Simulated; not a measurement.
## SrTe: energy along a strain

SrTe, Pm-3m, a = 4.088 Å (as given, not relaxed at this level: -0.1 GPa). This isn't the usual stable structure of the compound. The program: PBE, PAW, 420 eV, Γ-centred 8×8×8 mesh on 2 atoms, Gaussian smearing 0.05 eV; no spin polarisation. Cell vectors (Å): 4.088 0.000 0.000; 0.000 4.088 0.000; 0.000 0.000 4.088. The cell is strained by x per cent times the pattern (1 -1 0 0 0 0) in the order xx yy zz yz xz xy (engineering shears), with fractional coordinates held. y is the free energy over the start, V0 = 34.157 Å³/atom. Symmetry makes y even in x.

| x (%) | y (meV/atom) |
| --- | --- |
| -6.00 | ? |
| -3.00 | 18.10 |
| 0.00 | 0.00 |
| 0.75 | 1.13 |
| 1.50 | 4.52 |
| 2.25 | 10.17 |
| 3.75 | 28.24 |
| 4.50 | 40.60 |
| 5.25 | 55.29 |

Problem. Fit y = c2 x² + c4 x⁴ to the other rows, get the stiffness along the pattern, and predict the missing energy.

Solution. Least squares on the rows shown. y = 2.0099 x² − 0.00016205 x⁴. The clamped-ion stiffness p·C·p = 2 × 20.10 eV × 160.2 / 34.157 Å³ = 189 GPa. At x = -6.00 the fit asked for gives 72.15 meV/atom. The run gave 72.31 meV/atom, so the fit is 0.16 meV/atom too low, 0.22 % of the span of the series, against an rms of 0.02 meV/atom on the fitted rows. The row lies outside the fitted range. With a term in x⁶ added, a fit to the same known rows predicts 72.31 meV/atom, so most of the miss is curvature that the known rows already hold.

Timing: 9 of the runs behind this (PBE single point; inputs of 2 atoms) needed 1.5 to 4.6 s of wall time each (median 4.4 s), on one thread (processor not recorded). The program was a development build.
